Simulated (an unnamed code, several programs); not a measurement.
Na3OBr (Pm-3m) from a database structure, relaxed with PBE in the unnamed code (plane waves, PAW): it is cubic, Pm-3m (No. 221); conventional cell a = 4.606 Å, 19.55 Å³ an atom. Na is surrounded by 2 O at 2.30 Å and 4 Br at 3.26 Å; Br is surrounded by 12 Na at 3.26 Å; O is surrounded by 6 Na at 2.30 Å. The cell was then scaled with its shape and fractional coordinates held. No spin polarisation and no zero-point or thermal motion.

| V (Å³/atom) | E (meV/atom) |
| --- | --- |
| 18.375 | 7.75 |
| 19.548 | 0.00 |
| 20.134 | 1.58 |
| 20.720 | 6.14 |

(1) Pass a cubic E = c₀ + c₁u + c₂u² + c₃u³, with u = V − 19.694 Å³, through these points.

(2) Where is the minimum, and what bulk modulus follows?

(3) Predict the energy and the pressure at the withheld volume, 18.961 Å³.

Results:

(1) c₀ = 0.09, c₁ = +1.324, c₂ = 4.874, c₃ = -0.4051 (meV and Å³).

(2) dE/du = 0 at u = -0.134, so V₀ = 19.56 Å³. B = V₀ d²E/dV² = 19.56 × (2c₂ + 6c₃u) = 19.56 × 10.072 = 197 meV/Å³, and 1 meV/Å³ is 0.16022 GPa: 32 GPa. A third-order Birch-Murnaghan fit to all five points gives 19.56 Å³ and 31 GPa.

(3) With u = -0.733: E ≈ 1.90 meV and P = −dE/dV ≈ +1.04 GPa. The run gives 1.89 meV and, from its stress, +1.03 GPa.

Time and hardware: 5 of the runs behind this (PBE single point; inputs of 5 atoms) took 1.4 s of wall time each, on 2 threads of Arm Neoverse N1. Launch command: `dft run input.yaml --threads 2 --pin off --max-ram 3686MiB --backend cpu --events-out ev --progress --plain --runs-dir out`. The hosts were shared, so the times are rough. The unnamed code was a development build.
